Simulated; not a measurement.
MgAu: eigenvalues along the path

```yaml
crystal:
  lattice:
    - [3.25900, 0.00000, 0.00000]
    - [0.00000, 3.25900, 0.00000]
    - [0.00000, 0.00000, 3.25900]
  atoms:
    - { symbol: Mg, position: [0.50000, 0.50000, 0.50000] }
    - { symbol: Au, position: [0.00000, 0.00000, 0.00000] }
```

Atom numbers follow the list: Mg1, Au2.

The cell is COD entry 9008804, as deposited and not checked against the literature; nothing was relaxed.

Spin–orbit coupling is left out, though it moves levels of the heavy atoms by tenths of an eV or more.

Level of theory: DFT, PBE, all-electron LAPW, scalar-relativistic.

The runs use a Γ-centred 13×13×13 k mesh, Fermi–Dirac smearing of 0.05 eV, basis error target 0.25 meV/atom, no spin polarisation.

Path points, in fractions of the reciprocal vectors: Γ (0.000, 0.000, 0.000), X (0.000, 0.500, 0.000), M (0.500, 0.500, 0.000), R (0.500, 0.500, 0.500). Levels in eV from the Fermi level; bands 21 to 30, counted from the lowest band of the run. The gap is zero.

```
# k(1/Å) point b21 b22 b23 b24 b25 b26 b27 b28 b29 b30
0.000 Γ -9.14 -5.82 -5.82 -4.04 -4.04 -4.04 5.42 5.42 5.42 8.91
0.069 - -9.12 -5.81 -5.81 -4.05 -4.05 -4.04 5.21 5.45 5.45 8.89
0.138 - -9.06 -5.80 -5.78 -4.08 -4.08 -4.04 4.69 5.54 5.54 8.84
0.207 - -8.96 -5.79 -5.73 -4.13 -4.13 -4.03 4.01 5.67 5.67 8.75
0.275 - -8.82 -5.76 -5.66 -4.19 -4.19 -4.03 3.27 5.86 5.86 8.63
0.344 - -8.64 -5.74 -5.58 -4.26 -4.26 -4.02 2.52 6.09 6.09 8.49
0.413 - -8.43 -5.71 -5.48 -4.34 -4.34 -4.01 1.77 6.36 6.36 8.34
0.482 - -8.20 -5.68 -5.36 -4.42 -4.42 -4.00 1.03 6.66 6.66 8.17
0.551 - -7.95 -5.65 -5.23 -4.49 -4.49 -3.99 0.33 6.99 6.99 8.02
0.620 - -7.69 -5.61 -5.09 -4.56 -4.56 -3.98 -0.35 7.33 7.33 7.87
0.689 - -7.44 -5.59 -4.92 -4.62 -4.62 -3.97 -0.98 7.67 7.67 7.73
0.757 - -7.21 -5.56 -4.73 -4.68 -4.68 -3.96 -1.55 7.62 8.00 8.00
0.826 - -7.03 -5.55 -4.71 -4.71 -4.53 -3.96 -2.05 7.54 8.29 8.29
0.895 - -6.91 -5.53 -4.74 -4.74 -4.36 -3.96 -2.41 7.49 8.49 8.49
0.964 X -6.87 -5.53 -4.74 -4.74 -4.28 -3.95 -2.55 7.47 8.57 8.57
1.033 - -6.84 -5.52 -4.84 -4.74 -4.17 -3.96 -2.54 7.45 8.35 8.61
1.102 - -6.78 -5.49 -5.02 -4.74 -3.99 -3.96 -2.54 7.36 7.80 8.72
1.171 - -6.69 -5.45 -5.21 -4.73 -4.04 -3.72 -2.53 7.10 7.21 8.91
1.239 - -6.56 -5.40 -5.37 -4.72 -4.09 -3.46 -2.52 6.33 6.98 9.17
1.308 - -6.41 -5.57 -5.27 -4.71 -4.16 -3.19 -2.50 5.54 6.67 9.50
1.377 - -6.25 -5.74 -5.13 -4.70 -4.24 -2.92 -2.48 4.74 6.30 9.89
1.446 - -6.10 -5.88 -4.93 -4.69 -4.31 -2.64 -2.45 3.95 5.90 10.33
1.515 - -6.01 -5.98 -4.68 -4.68 -4.39 -2.41 -2.37 3.17 5.50 10.78
1.584 - -6.13 -5.88 -4.67 -4.46 -4.38 -2.35 -2.10 2.41 5.10 11.04
1.653 - -6.22 -5.80 -4.66 -4.52 -4.07 -2.26 -1.86 1.67 4.74 11.33
1.721 - -6.29 -5.74 -4.65 -4.57 -3.76 -2.11 -1.64 0.97 4.43 11.54
1.790 - -6.35 -5.70 -4.64 -4.60 -3.51 -1.87 -1.47 0.31 4.19 11.52
1.859 - -6.38 -5.68 -4.64 -4.63 -3.36 -1.55 -1.36 -0.26 4.03 11.50
1.928 M -6.39 -5.67 -4.63 -4.63 -3.31 -1.33 -1.33 -0.57 3.98 11.50
2.025 - -6.37 -5.68 -4.63 -4.63 -3.41 -1.84 -1.21 -0.09 4.09 11.50
2.123 - -6.31 -5.73 -4.61 -4.61 -3.63 -2.59 -0.90 0.54 4.42 11.43
2.220 - -6.25 -5.79 -4.59 -4.57 -3.92 -3.31 -0.47 1.07 4.99 11.00
2.317 - -6.29 -5.80 -4.55 -4.53 -4.22 -3.92 0.02 1.47 5.74 10.26
2.415 - -6.52 -5.70 -4.50 -4.50 -4.47 -4.37 0.55 1.79 6.59 9.47
2.512 - -6.88 -5.58 -4.77 -4.64 -4.45 -4.41 1.12 2.10 7.42 8.70
2.610 - -7.31 -5.51 -5.01 -4.72 -4.38 -4.34 1.71 2.41 7.99 8.08
2.707 - -7.75 -5.53 -5.22 -4.65 -4.32 -4.28 2.33 2.78 7.35 8.49
2.804 - -8.15 -5.60 -5.40 -4.50 -4.25 -4.22 2.96 3.20 6.78 8.72
2.902 - -8.49 -5.67 -5.55 -4.35 -4.19 -4.16 3.59 3.69 6.31 8.86
2.999 - -8.77 -5.73 -5.67 -4.22 -4.13 -4.11 4.22 4.24 5.93 8.95
3.096 - -8.97 -5.78 -5.75 -4.12 -4.08 -4.07 4.78 4.79 5.65 8.98
3.194 - -9.10 -5.81 -5.80 -4.06 -4.05 -4.05 5.24 5.24 5.48 8.95
3.291 Γ -9.14 -5.82 -5.82 -4.04 -4.04 -4.04 5.42 5.42 5.42 8.91
3.410 - -9.08 -5.80 -5.80 -4.06 -4.06 -4.06 5.26 5.27 5.27 9.10
3.530 - -8.89 -5.74 -5.74 -4.13 -4.11 -4.11 4.88 4.90 4.90 9.59
3.649 - -8.59 -5.64 -5.64 -4.23 -4.20 -4.20 4.44 4.44 4.45 10.22
3.768 - -8.17 -5.51 -5.51 -4.35 -4.32 -4.32 3.99 3.99 4.07 10.79
3.888 - -7.66 -5.34 -5.34 -4.47 -4.47 -4.47 3.58 3.58 3.79 10.99
4.007 - -7.09 -5.17 -5.17 -4.62 -4.62 -4.56 3.23 3.23 3.61 10.56
4.126 - -6.53 -5.09 -5.09 -4.66 -4.66 -4.51 2.95 2.95 3.51 9.78
4.245 - -6.12 -5.20 -5.20 -4.49 -4.49 -4.17 2.72 2.72 3.50 8.93
4.365 - -5.95 -5.38 -5.38 -4.24 -4.24 -3.47 2.53 2.53 3.54 7.79
4.484 - -5.91 -5.55 -5.55 -3.96 -3.96 -2.52 2.36 2.36 3.63 6.76
4.603 - -5.91 -5.70 -5.70 -3.70 -3.70 -1.41 2.22 2.22 3.73 5.85
4.722 - -5.91 -5.82 -5.82 -3.48 -3.48 -0.20 2.10 2.10 3.75 5.10
4.842 - -5.91 -5.89 -5.89 -3.33 -3.33 1.04 2.02 2.02 3.33 4.79
4.961 R -5.91 -5.91 -5.91 -3.27 -3.27 1.99 1.99 1.99 2.59 4.83
5.058 - -5.92 -5.90 -5.89 -3.33 -3.29 1.30 1.87 2.08 3.21 4.78
5.156 - -5.92 -5.86 -5.82 -3.47 -3.35 0.41 1.52 2.35 3.87 4.79
5.253 - -5.93 -5.80 -5.72 -3.69 -3.47 -0.40 1.04 2.76 4.29 4.94
5.350 - -5.94 -5.71 -5.58 -3.93 -3.66 -1.09 0.47 3.29 4.56 5.23
5.448 - -5.93 -5.61 -5.43 -4.20 -3.94 -1.61 -0.12 3.89 4.78 5.64
5.545 - -5.90 -5.49 -5.30 -4.45 -4.27 -1.97 -0.71 4.54 5.00 6.15
5.643 - -5.86 -5.37 -5.30 -4.69 -4.51 -2.19 -1.29 5.23 5.27 6.47
5.740 - -5.78 -5.55 -5.23 -4.91 -4.51 -2.33 -1.84 5.60 5.92 6.60
5.837 - -5.89 -5.67 -5.11 -5.10 -4.39 -2.42 -2.37 6.02 6.60 6.76
5.935 - -6.22 -5.52 -5.25 -4.99 -4.25 -2.86 -2.48 6.52 6.94 7.22
6.032 - -6.50 -5.37 -5.34 -4.89 -4.12 -3.32 -2.51 7.10 7.12 7.77
6.129 - -6.70 -5.46 -5.13 -4.81 -4.03 -3.73 -2.53 7.30 7.73 8.20
6.227 - -6.82 -5.51 -4.89 -4.76 -4.09 -3.97 -2.54 7.42 8.30 8.47
6.324 X -6.87 -5.53 -4.74 -4.74 -4.28 -3.95 -2.55 7.47 8.57 8.57
7.687 R -5.91 -5.91 -5.91 -3.27 -3.27 1.99 1.99 1.99 2.59 4.83
7.756 - -5.92 -5.90 -5.90 -3.31 -3.27 1.63 1.93 1.93 3.03 4.80
7.825 - -5.94 -5.87 -5.87 -3.41 -3.27 1.16 1.75 1.75 3.73 4.71
7.894 - -5.97 -5.81 -5.81 -3.58 -3.28 0.76 1.50 1.50 4.53 4.61
7.963 - -6.01 -5.73 -5.73 -3.80 -3.28 0.43 1.20 1.20 4.50 5.38
8.032 - -6.05 -5.64 -5.64 -4.05 -3.28 0.17 0.86 0.86 4.40 6.29
8.101 - -6.11 -5.52 -5.52 -4.32 -3.29 -0.03 0.52 0.52 4.31 7.24
8.169 - -6.16 -5.39 -5.39 -4.60 -3.29 -0.19 0.18 0.18 4.23 8.21
8.238 - -6.21 -5.26 -5.26 -4.86 -3.30 -0.30 -0.15 -0.15 4.16 8.72
8.307 - -6.26 -5.11 -5.11 -5.09 -3.30 -0.46 -0.46 -0.39 4.10 9.26
8.376 - -6.30 -5.29 -4.97 -4.97 -3.31 -0.74 -0.74 -0.46 4.06 9.82
8.445 - -6.34 -5.45 -4.84 -4.84 -3.31 -0.98 -0.98 -0.51 4.02 10.38
8.514 - -6.37 -5.57 -4.73 -4.73 -3.31 -1.17 -1.17 -0.55 4.00 10.91
8.583 - -6.38 -5.64 -4.66 -4.66 -3.31 -1.28 -1.28 -0.57 3.98 11.33
8.651 M -6.39 -5.67 -4.63 -4.63 -3.31 -1.33 -1.33 -0.57 3.98 11.50
```

The run behind this (2 atoms in its input) took 53 s of wall time on one thread (processor not recorded). Launch command: `dft run input.yaml --threads 1 --pin off --max-ram 2048MiB --backend cpu --events-out ev --progress --plain --runs-dir out`. The program was a development build.
